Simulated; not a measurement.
## WS2: stiffness from a series of strains

```xyz
3
Lattice="1.5790 0.9116 6.1633 -1.5790 0.9116 6.1633 0.0000 -1.8233 6.1633" Properties=species:S:1:pos:R:3 pbc="T T T"
W     0.0000    0.0000    0.0000
S     0.0000    0.0000   13.8730
S     0.0000    0.0000   10.7427
```

Atoms are numbered in the order listed.

The cell is COD entry 9012192, as deposited and not checked against the literature; nothing was relaxed.

Spin–orbit coupling is left out, though it moves levels of the heavy atoms by tenths of an eV or more.

Level of theory: DFT, PBEsol, all-electron LAPW, scalar-relativistic.

The runs use a Γ-centred 15×15×15 k mesh, Fermi–Dirac smearing of 0.03 eV, basis error target 1 meV/atom, no spin polarisation.

The strain is applied along the Cartesian axes of the cell as listed (the other components stay zero). Fractional coordinates are held (clamped ions).

σ is the change of stress from the unstrained cell, whose pressure is -0.58 GPa (positive in compression); in σ tension is positive, so slopes are stress–strain coefficients at that pressure.

Only quantities that a quadratic follows smoothly over the whole series are listed; rougher ones are left out.

```tsv
εxx = εyy	σzz (GPa)	σxx (GPa)
-0.0200	-4.99	-8.22
0.0000	0.00	0.00
0.0100	2.11	3.56
0.0200	4.00	6.79
```

Q: Fit the series and read off the stiffness at zero strain.

A: Least-squares fits y = p0 + p1 x + p2 x² to the rows give σzz (GPa): p1 = 225, p2 = -1200; σxx (GPa): p1 = 375, p2 = -1800. So C13 + C23 = 225 GPa and C11 + C12 = 375 GPa, for these axes.

Q: One run, at εxx = εyy = -0.0100, is withheld. Predict its row.

A: The fits give -2.37, -3.93; the run gave -2.36, -3.91.

Run times: 5 timed runs behind this (inputs of 3 atoms) took 5 to 7.3 min of wall time each (median 5.1 min), on one thread of AMD EPYC 7R43 (Zen 3) or Arm Neoverse V2. Launch command: `dft run input.yaml --threads 1 --pin off --max-ram 4096MiB --backend cpu --events-out ev --progress --plain --runs-dir out`. The hosts were shared with other jobs. The program was a development build.
